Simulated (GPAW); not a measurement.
Runs of GPAW 26.7.0 on CdSe. The structure is cubic, space group F-43m (No. 216). The conventional cell has a = 6.141 Å, b = 6.141 Å, c = 6.141 Å, α = 90.00°, β = 90.00°, γ = 90.00°. Around Cd (site symmetry -43m) lie 4 Se at 2.66 Å. Se (site symmetry -43m) is surrounded by 4 Cd at 2.66 Å. Measurements of this composition are mostly on another form, of space group No. 186.

```csv
task,level,potentials or basis,cell,k mesh,cutoff (eV),smearing,optimizer,fmax,max steps,target pressure,convergence,mesh quality,gap on the mesh (eV),pressure (GPa)
relaxation of cell and atoms,PBEsol,"PAW data sets generated in the run's folder for this functional, pw",relaxed to 5 GPa,8 × 8 × 8,600,fermi-dirac 0.05 eV,BFGS,0.02 eV/Å,60,5 GPa,density=1e-05 forces=0.0001,not flagged,(a),4.9
electron localisation function,RPBE,"the program's PAW data sets (release 1.2.1) made for this functional, pw",as given,5 × 5 × 5,510,fermi-dirac 0.01 eV,-,-,-,-,-,coarse,(c),2.8
relaxation of cell and atoms,PBEsol,"PAW data sets generated in the run's folder for this functional, pw",relaxed to 20 GPa,8 × 8 × 8,600,fermi-dirac 0.05 eV,BFGS,0.02 eV/Å,60,20 GPa,density=1e-05 forces=0.0001,not flagged,(b),20.0
relaxation of cell and atoms,PBEsol,"PAW data sets generated in the run's folder for this functional, pw",relaxed to 10 GPa,8 × 8 × 8,600,fermi-dirac 0.05 eV,BFGS,0.02 eV/Å,60,10 GPa,density=1e-05 forces=0.0001,not flagged,0.74,10.0
relaxation of cell and atoms,PBEsol,"PAW data sets generated in the run's folder for this functional, pw",relaxed,8 × 8 × 8,600,fermi-dirac 0.05 eV,BFGS,0.02 eV/Å,60,-,density=1e-05 forces=0.0001,not flagged,0.49,0.1
relaxation of cell and atoms,PBEsol,"PAW data sets generated in the run's folder for this functional, pw",relaxed to 30 GPa,8 × 8 × 8,600,fermi-dirac 0.05 eV,BFGS,0.02 eV/Å,60,30 GPa,density=1e-05 forces=0.0001,not flagged,0.97,29.9
relaxation of cell and atoms,PBEsol,"PAW data sets generated in the run's folder for this functional, pw",relaxed to 2 GPa,8 × 8 × 8,600,fermi-dirac 0.05 eV,BFGS,0.02 eV/Å,60,2 GPa,density=1e-05 forces=0.0001,not flagged,0.55,2.0
```

Alike in all rows: no spin polarisation.

Problem. Fill in the values left out.

Solution. (a) 0.63; (b) 0.88; (c) 0.72.

Caveats: the real-space grid changes only in steps as the cell moves (some runs); the cutoff is short for stress and forces, so pressures can be off by a GPa or more (some runs).

A k mesh can miss the band edges, and the runs leave out spin-orbit coupling on Cd, Se.

Cost: 7 timed runs behind this (inputs of 2 atoms) took 5.1 s to 2 min of wall time each (median 89 s), on one thread of Intel Xeon Platinum 8375C (Ice Lake) or Intel Xeon Platinum 8581C (Emerald Rapids). The hosts were shared with other jobs.
